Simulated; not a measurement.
# What moves the field gradients of RbSn2P3O12?

Cell of run 1: a Materials Project structure (computed, not necessarily an observed phase), taken as it stands.

Space group R-3:H (No. 148); a = 8.3352, c = 24.1110 Å, γ = 120.00°.

```csv
site,Wyckoff,site symmetry,x,y,z
Rb1,3b,-3.,0.0000,0.0000,0.5000
Rb2,3a,-3.,0.0000,0.0000,0.0000
Sn3,6c,3.,0.0000,0.0000,0.6494
Sn5,6c,3.,0.0000,0.0000,0.1555
P,18f,1,0.6209,0.9558,0.4171
O13,18f,1,0.5941,0.1150,0.4368
O19,18f,1,0.1770,0.2171,0.6968
O25,18f,1,0.8253,0.0279,0.4042
O31,18f,1,0.5633,0.8080,0.4625
```

One atom of each set is listed; the run and its k-mesh use a cell of 36 atoms with edges of 9.37, 9.37, 9.37 Å.

All runs are DFT with the program (plane waves and PAW, scalar-relativistic unless spin–orbit coupling is named, Γ-centred meshes, Fermi–Dirac smearing where given) in this cell.

Run 1: PBE, atoms as given; 420 eV, 3×3×3 k-points, smearing 0.02 eV.
Run 2: r2SCAN, atoms as given; 500 eV, 3×3×3 k-points, smearing 0.02 eV.
Run 3: PBE, gradients read without the response of the cores, atoms as given; 420 eV, 3×3×3 k-points, smearing 0.02 eV.

```
run  Rb1 V_zz (η)  Rb2 V_zz (η)  Sn3 V_zz (η)  O13 V_zz (η)  O19 V_zz (η)
  1  -7.54 (0.00)  -5.40 (0.00)  -3.06 (0.00)  12.10 (0.17)  11.95 (0.22)
  2             ?             ?             ?             ?             ?
  3  -7.40 (0.00)  -5.28 (0.00)  -2.68 (0.00)  12.47 (0.17)  12.31 (0.22)
```

V_zz in 10²¹ V/m²; 5 of the 9 sets of like atoms are followed.

Question: Estimate the row of run 2.

Answer: Rb1: -8.10 (0.00); Rb2: -5.84 (0.00); Sn3: -3.01 (0.00); O13: 12.14 (0.17); O19: 11.90 (0.21). It lies nearest to run 1, from whose tensors on these sites it differs by 0.56 at most (largest principal value of the difference, on Rb1). Taken one at a time, the functional (r2SCAN with its higher cutoff) moves the tensors on these sites by up to 0.56 (largest principal value of the change, on Rb1), the response of the cores by 0.38 (Sn3).

Without spin–orbit coupling (the program notes it for Rb and Sn) the gradients can shift by some per cent, and by up to a factor of two, as the program warns. With these PAW files V_zz is typically within 2 to 3 % of all-electron values, but misses above 10 % occur on Sn. In runs 1, 3 the atoms aren't at the calculated equilibrium (largest force 0.63, 0.63 eV/Å). The cell isn't the equilibrium one in runs 1, 3 (calculated pressure 7, 7 GPa), and the entry's cell may itself be off.

Timing: 3 timed runs behind this (inputs of 36 atoms) needed 46 to 83 s of wall time each, on one thread of AMD EPYC 9R14 (Zen 4). Launch command: `dft run input.yaml --threads 1 --pin off --max-ram 2560MiB --backend cpu --events-out ev --progress --plain --runs-dir out`. The hosts were shared with other jobs. The program was a development build.
